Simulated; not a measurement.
## NaBC₄O₈: field gradients at two levels of theory

Cell: a computed structure from the Materials Project (it need not be an observed phase), atoms as given.

Space group Cmcm (No. 63); a = 8.3674, b = 10.4436, c = 8.0395 Å.

| site | Wyckoff | site symmetry | x | y | z |
| --- | --- | --- | --- | --- | --- |
| Na | 4c | m2m | 0.5000 | 0.4288 | 0.7500 |
| B | 4c | m2m | 0.5000 | 0.0697 | 0.2500 |
| C5 | 8f | m.. | 0.5000 | 0.2767 | 0.3455 |
| C8 | 8g | ..m | 0.4081 | 0.8625 | 0.2500 |
| O13 | 8f | m.. | 0.5000 | 0.3723 | 0.0670 |
| O14 | 8g | ..m | 0.3582 | 0.0166 | 0.7500 |
| O15 | 8f | m.. | 0.5000 | 0.8444 | 0.8969 |
| O20 | 8g | ..m | 0.6748 | 0.7664 | 0.2500 |

One atom of each set is listed; the run and its k-mesh use a cell of 28 atoms with edges of 6.69, 6.69, 8.04 Å.

First run. Computed with an electronic-structure code: DFT, PBE, plane waves and PAW, scalar-relativistic, 420 eV cutoff, Γ-centred 5×5×4 k-points, Fermi–Dirac smearing 0.05 eV.

```json
{"site": "Na", "V_zz (10²¹ V/m²)": "0.90", "η": "0.69"}
{"site": "B", "V_zz (10²¹ V/m²)": "-0.47", "η": "0.15"}
{"site": "C5", "V_zz (10²¹ V/m²)": "3.08", "η": "0.91"}
{"site": "C8", "V_zz (10²¹ V/m²)": "3.00", "η": "0.90"}
{"site": "O13", "V_zz (10²¹ V/m²)": "-13.69", "η": "0.09"}
{"site": "O14", "V_zz (10²¹ V/m²)": "11.14", "η": "0.02"}
{"site": "O15", "V_zz (10²¹ V/m²)": "11.33", "η": "0.05"}
{"site": "O20", "V_zz (10²¹ V/m²)": "-13.82", "η": "0.05"}
```

Second run. The same atoms and settings, except that the functional is r2SCAN and the cutoff is 500 eV.

Q: Given the first result, estimate the second.

A: 

```tsv
site	V_zz	η	change of V_zz
Na	0.93	0.68	+0.03
B	-0.49	0.14	-0.02
C5	3.49	0.84	+0.41
C8	3.41	0.83	+0.41
O13	-14.20	0.11	-0.51
O14	11.46	0.02	+0.32
O15	11.65	0.06	+0.32
O20	-14.35	0.07	-0.53
```

The largest change of V_zz is on O20, from -13.82 to -14.35. In per cent, |V_zz| changes by +3 on Na, +13 to +14 on C, +3 to +4 on O (all sites that start above 0.5).

For the first run: The largest force is 0.4 eV/Å, so the atoms aren't at the calculated equilibrium and relaxing them would move these values.
For the second run: At this cell the principal stresses reach 8 GPa in size with r2SCAN, which can matter for small gradients. The largest force is 1.2 eV/Å, so the atoms aren't at the calculated equilibrium and relaxing them would move these values.

Time and hardware: of two timed runs behind this (inputs of 28 atoms), the shorter took 2.2 min of wall time and the longer 3.6 min, on one thread of Arm Neoverse V1. Launch command: `dft run input.yaml --threads 1 --pin off --max-ram 2560MiB --backend cpu --events-out ev --progress --plain --runs-dir out`. The hosts were shared, and the program was a development build.
